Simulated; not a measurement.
Te3As2 (Kalgoorlieite):

```
Te As
1.0
     7.17865   -2.00995    0.00000
     7.17865    2.00995    0.00000
    -0.88117    0.00000    9.85970
Te As
6 4
Direct
  0.62560 0.62560 0.96450
  0.37440 0.37440 0.03550
  0.22230 0.22230 0.66100
  0.77770 0.77770 0.33900
  0.97110 0.97110 0.71320
  0.02890 0.02890 0.28680
  0.38670 0.38670 0.55940
  0.61330 0.61330 0.44060
  0.79740 0.79740 0.85920
  0.20260 0.20260 0.14080
```

```yaml
Program: an electronic-structure code
Task: relaxation of cell and atoms
Functional: r2SCAN
Dispersion: D3(BJ)-ATM
Potentials_or_basis: built-in PAW
Cutoff: "500 eV (not typed: the program's choice for these potentials)"
k_mesh: 7 × 7 × 3
Occupations: fermi-dirac, width 0.05 eV
Spin: no spin polarisation
```

At the start: volume 28.45 Å³/atom.

Where does the relaxation end?

It ends after 6 steps and the volume is 29.35 Å³/atom (+3.2 %); space group C2/m (No. 12, to 0.05 Å).

Step by step:
| step | energy change (eV) | largest force (eV/Å) | volume (Å³) |
| --- | --- | --- | --- |
| 1 | 0.0000 | 0.1317 | 284.53 |
| 2 | -0.0283 | 0.0443 | 292.95 |
| 3 | -0.0295 | 0.0360 | 292.94 |
| 4 | -0.0299 | 0.0479 | 292.66 |
| 5 | -0.0308 | 0.0114 | 293.52 |
| 6 | -0.0320 | 0.0114 | 293.52 |

Final structure:
```cif
data_structure
_symmetry_space_group_name_H-M 'P 1'
_symmetry_Int_Tables_number 1
_cell_length_a 7.5961
_cell_length_b 7.5961
_cell_length_c 9.9983
_cell_angle_alpha 94.659
_cell_angle_beta 94.659
_cell_angle_gamma 30.703
_cell_volume 293.52
loop_
_atom_site_label
_atom_site_type_symbol
_atom_site_fract_x
_atom_site_fract_y
_atom_site_fract_z
_atom_site_occupancy
Te1 Te 0.62872 0.62872 0.96761 1
Te2 Te 0.37128 0.37128 0.03239 1
Te3 Te 0.22164 0.22164 0.66408 1
Te4 Te 0.77836 0.77836 0.33592 1
Te5 Te 0.96466 0.96466 0.71251 1
Te6 Te 0.03534 0.03534 0.28749 1
As1 As 0.38191 0.38191 0.56226 1
As2 As 0.61809 0.61809 0.43774 1
As3 As 0.79506 0.79506 0.85892 1
As4 As 0.20494 0.20494 0.14108 1
```

Caveat: the plane-wave basis is chosen anew once the cell has moved, so the energies of steps on either side of that aren't comparable; the PAW data sets come from PBE, with cores solved anew for the run's functional, which leaves a small shift of forces and pressure.

The run behind this (10 atoms in its input) needed 4.7 min of wall time on 4 threads of Arm Neoverse V2, with a peak memory of 2.7 GiB. Command: `dft run input.yaml --threads 4 --pin off --max-ram 11264MiB --backend cpu --events-out ev --progress --plain --runs-dir out`. The host was shared, so the time is rough. The program was a development build.
